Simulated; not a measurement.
Pressure against volume: GeAs

```xyz
2
Lattice="-1.8575 1.8575 2.9160 1.8575 -1.8575 2.9160 1.8575 1.8575 -2.9160" Properties=species:S:1:pos:R:3 pbc="T T T"
Ge    0.0000    0.0000    0.0000
As    0.0000    0.0000    2.4144
```

The cell comes from COD entry 1528444, which wasn't checked; take it as a given geometry.

Levels of theory: DFT, LDA, all-electron LAPW, scalar-relativistic; DFT, LDA, PAW with the program's default frozen-core files, scalar-relativistic.

For LAPW: a Γ-centred 14×14×14 k mesh, Fermi–Dirac smearing of 0.05 eV, basis error target 0.5 meV/atom, no spin polarisation. PAW takes a cutoff of 420 eV at this cell (files made with PBE, cores remade for this functional). The runs share mesh, smearing and spin set-up. Plane-wave (PAW) pressures include the program's estimate of the Pulay term.

The cell above is scaled evenly, with fractional coordinates and shape held.

```csv
V/V(cell),V (Å³/atom),"P, LAPW (GPa)","P, PAW (GPa)","free energy over the lowest listed, PAW (meV/atom)"
0.9400,18.915,3.49,3.46,7.7
0.9600,19.317,1.52,1.49,1.5
0.9800,19.720,-0.23,-0.25,0.0
0.9900,19.921,-1.03,-1.05,0.8
1.0000,20.122,-1.78,-1.81,2.6
1.0100,20.323,-2.49,-2.52,5.3
1.0200,20.525,-3.17,-3.19,8.9
1.0400,20.927,?,?,?
1.0600,21.330,-5.51,-5.53,31.1
```

Q: Fill in the row V/V(cell) = 1.0400.

A: P, LAPW (GPa) = -4.40, P, PAW (GPa) = -4.43, free energy over the lowest listed, PAW (meV/atom) = 18.5.

Q: What do Birch–Murnaghan fits to the pressures give?

A: LAPW: V0 = 19.67 Å³/atom, B0 = 82 GPa, B0′ = 4.7; PAW: V0 = 19.66 Å³/atom, B0 = 82 GPa, B0′ = 4.7.

PAW's V0 lies -0.03 % from the all-electron value and its B0 0.1 %. 

Time and hardware: 18 timed runs behind this (inputs of 2 atoms) took 8.2 to 72 s of wall time each (median 46 s), on one thread of Intel Xeon 6975P-C (Granite Rapids). Launch command: `dft run input.yaml --threads 1 --pin off --max-ram 3072MiB --backend cpu --events-out ev --progress --plain --runs-dir out`. The hosts were shared with other jobs. The program was a development build.
